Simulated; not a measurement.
# SnSe: the cost of one run

Computed with an electronic-structure code (DFT PBE, scalar-relativistic, plane waves, PAW, unless a step's input says otherwise).

1 further run of the same task is left out (it didn't finish).

### Step 1. The starting structure

Symmetry: P4/nmm, No. 129, tetragonal system. Conventional cell: a = 4.285 Å, b = 4.285 Å, c = 10.991 Å, α = 90.00°, β = 90.00°, γ = 90.00°. Sn (site symmetry 4mm) has 5 Se at 2.68 to 3.03 Å as nearest neighbours. Around Se (site symmetry 4mm) lie 5 Sn at 2.68 to 3.03 Å.

Structure file:

```cif
data_structure
_symmetry_space_group_name_H-M 'P 1'
_symmetry_Int_Tables_number 1
_cell_length_a 4.2853
_cell_length_b 4.2853
_cell_length_c 10.9907
_cell_angle_alpha 90.000
_cell_angle_beta 90.000
_cell_angle_gamma 90.000
_cell_volume 201.83
loop_
_atom_site_label
_atom_site_type_symbol
_atom_site_fract_x
_atom_site_fract_y
_atom_site_fract_z
_atom_site_occupancy
Sn1 Sn 0.50000 0.00000 0.37223 1
Sn2 Sn 0.00000 0.50000 0.62777 1
Se1 Se 0.50000 0.00000 0.61604 1
Se2 Se 0.00000 0.50000 0.38396 1
```

The structure comes from the Materials Project (structure only).

### Step 2. One atom moved

The change: atom 2 (Sn) moved by 0.15 Å.

The input, input.yaml:

```yaml
crystal:
  lattice:
    - [4.2853274191, 0.0, 0.0]
    - [0.0, 4.2853274191, 0.0]
    - [0.0, 0.0, 10.99069213]
  atoms:
    - { symbol: Sn, position: [0.5, 0.0, 0.37222911] }
    - { symbol: Sn, position: [0.0350031597, 0.5, 0.62777089] }
    - { symbol: Se, position: [0.5, 0.0, 0.61603949] }
    - { symbol: Se, position: [0.0, 0.5, 0.38396051] }
basis:
  ecutwfc: 420
kpoints:
  mp_grid: { grid: [6, 6, 4] }
hamiltonian:
  xc: pbe
scf:
  occupations: { method: gaussian, width: 0.02 }
output:
  forces: true
  stress: true
  eigenvalues: true
```

Command:

```bash
> dft run input.yaml --threads 1 --pin off --max-ram 1331MiB --backend cpu --events-out ev --progress --plain --runs-dir out
```

Q: Estimate wall time and peak memory on 1 thread of an x86-64 CPU, shared host.

About 54 s, with a peak of 0.59 GiB.
